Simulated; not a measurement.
Settings and field gradients in ThS₂

Cell: an entry of the Crystallography Open Database (COD; perhaps a calculated or model structure).

Space group Pnma (No. 62); a = 7.2670, b = 4.2730, c = 8.6150 Å.

```
site  Wyckoff  site symmetry       x       y       z
  Th       4c            .m.  0.2475  0.2500  0.1198
  S5       4c            .m.  0.8597  0.2500  0.0698
  S9       4c            .m.  0.9703  0.2500  0.6662
```

One atom of each set is listed.

Reference run. All values are calculated (DFT, PBE, plane waves and PAW, scalar-relativistic, 420 eV cutoff, Γ-centred 4×7×4 k-points, Fermi–Dirac smearing 0.02 eV), not measured.

It gives V_zz (10²¹ V/m²) Th -18.92 (η 0.51), S9 -2.82 (η 0.06), among others. Each of these runs changes the input as listed (caps on SCF iterations aside):

A. basis.ecutwfc: not typed → 80 eV
B. kpoints.mp_grid.grid: [4, 7, 4] → [4, 6, 5]

Task: Which of these changes matter for the gradients?

Result: 

| run | Th V_zz (η) | S9 V_zz (η) | largest change of a gradient tensor, all atoms | note |
| --- | --- | --- | --- | --- |
| A | -12.56 (0.60) | -1.33 (0.39) | 6.41 | converged; cutoff below the recommended one |
| B | -18.92 (0.51) | -2.82 (0.06) | 0.00 | converged |

Run A moves them most, on Th (V_zz from -18.92 to -12.56); against its own size the tensor moves most on S9 among sites above 0.3 (by 1.50, V_zz from -2.82 to -1.33). Run A holds a cutoff far too low, so its numbers aren't properties of the crystal.

On the reference run: Spin–orbit coupling is left out, which shifts gradients on Th by tens of per cent.

Time and hardware: 3 timed runs behind this (inputs of 12 atoms) took 9.8 to 52 s of wall time each, on one thread of Intel Xeon Platinum 8259CL (Skylake/Cascade Lake). Launch command: `dft run input.yaml --threads 1 --pin off --max-ram 3072MiB --backend cpu --events-out ev --progress --plain --runs-dir out`. The hosts were shared, and the program was a development build.
